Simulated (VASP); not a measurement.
# Find the fault: TiAl, core levels, initial state

TiAl, slab, 6 atoms in the cell. LDA, core levels, initial state; PAW potentials Al, Ti_sv (LDA set).

The run ends normally, but its results are wrong: core level below the reference off by up to 0.063 eV.

The input:

INCAR:
```
GGA = CA
PREC = Accurate
ENCUT = 450
EDIFF = 0.01
LREAL = F
LASPH = T
ALGO = Normal
NELM = 120
LWAVE = F
LCHARG = F
ISMEAR = 0
SIGMA = 0.02
ICORELEVEL = 1
KPAR = 4
```

KPOINTS:
```
Automatic mesh
0
Gamma
  19 19 1
  0 0 0
```

POSCAR:
```
TiAl
1.0
    2.8373000000      0.0000000000      0.0000000000
    0.0000000000      2.8373000000      0.0000000000
    0.0000000000      0.0000000000     25.1477500000
Al Ti
3 3
Direct
    0.5000000000      0.5000000000      0.2982374169
    0.5000000000      0.5000000000      0.4596474834
    0.5000000000      0.5000000000      0.6210575499
    0.0000000000      0.0000000000      0.3789424501
    0.0000000000      0.0000000000      0.5403525166
    0.0000000000      0.0000000000      0.7017625831
```

Commands:
```
cat potpaw_LDA.64/Al/POTCAR potpaw_LDA.64/Ti_sv/POTCAR > POTCAR
mpirun -np 4 vasp_std > vasp.out
```

## Answer

Cause: threshold far too loose.

Changes that mend it:
```
- EDIFF = 0.01
+ EDIFF = 1e-07
```

The working inputs serve as the yardstick here. Their own meshes and cutoffs needn't be converged.

Cost: 3 timed runs behind this (inputs of 6 atoms) took 98 s to 68 min of wall time each, on 4 MPI ranks of Intel Xeon Platinum 8488C (Sapphire Rapids). Among them: LDA relaxation, 68 min. The hosts were shared with other jobs, which can slow a run.
